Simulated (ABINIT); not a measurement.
The system is Sr3SnO.

```
Sn Sr O
1.0
     5.12000    0.00000    0.00000
     0.00000    5.12000    0.00000
     0.00000    0.00000    5.12000
Sn Sr O
1 3 1
Direct
  0.00000 0.00000 0.00000
  0.50000 0.50000 0.00000
  0.50000 0.00000 0.50000
  0.00000 0.50000 0.50000
  0.50000 0.50000 0.50000
```

Base run:

```yaml
Program: ABINIT 10.8.3 (patched build)
Functional: revPBE
Potentials_or_basis: JTH PAW PBE v2.0
Cutoff: 626 eV
k_mesh: 5 × 5 × 5
Occupations: fermi-dirac, width 0.05 eV
Spin: no spin polarisation
```

Its results: band gap on the k mesh none (metal or under the smearing width); pressure 2.7 GPa.

After a change of settings the same cell gave: band gap on the k mesh none (metal or under the smearing width); pressure 3.1 GPa. Which change was it?
A. functional from revPBE to PBEsol; k mesh from 5 × 5 × 5 to 2 × 2 × 2
B. functional from revPBE to HCTH407
C. functional from revPBE to WC; potentials or basis from JTH PAW PBE v2.0 to JTH PAW PBE v2.0 sp; valence electrons from 50 to 40
D. functional from revPBE to LDA-Teter; potentials or basis from JTH PAW PBE v2.0 to JTH PAW LDA v2.0 sp; valence electrons from 50 to 40

B.

Caveats: the PAW data sets were made with another functional, which shifts forces and pressure a little; spin-orbit coupling is left out, which moves the levels of the heavy elements.

Runs at the PBE level aren't shown here.

Time and hardware: 8 timed runs behind this (inputs of 5 atoms) needed 31 s to 9.2 min of wall time each (median 2.9 min), on one thread of Arm Neoverse V1. Among them: PBEsol single point, 31 s; WC band structure, 2.9 min; LDA-Teter band structure, 2.9 min; HCTH407 band structure, 9.2 min. The times give a sense of scale, and aren't a controlled comparison. The hosts were shared, so the times are rough.
